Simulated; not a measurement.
## PtRh: hydrostatic pressure series

The calculation used an electronic-structure code, DFT PBEsol, scalar-relativistic, plane waves, PAW. Run with 420 eV cutoff, 18×18×18 k-mesh, Gaussian smearing of 0.10 eV, no spin polarisation.

Reference structure (relaxed):

```
CELL_PARAMETERS angstrom
1.36321 0.78705 4.43414
-1.36321 0.78705 4.43414
0.00000 -1.57410 4.43414
ATOMIC_POSITIONS crystal
Rh 0.50000 0.50000 0.50000
Pt 0.00000 0.00000 0.00000
```

Cell and atoms are relaxed at each pressure within the symmetry of the start, at zero temperature, so transitions that lower the symmetry aren't seen. The k-mesh given is that at zero pressure and may differ at others. a, b and c are the lengths of the cell vectors above.

Spin–orbit coupling is left out, which can shift energies with elements as heavy as these.

Pressures computed: -3, 3, 8, 15, 30, 60 GPa.

**Question.** At which pressure does the cell have a = 4.690, b = 4.690 and c = 4.690 Å?

**Answer.** About 3 GPa, where V/V0 = 0.990.

Run times: 7 of the runs behind this (inputs of 2 atoms) took 58 to 92 s of wall time each (median 60 s), on one thread (processor not recorded). Of these: PBEsol cell relaxation, 92 s. The program was a development build.
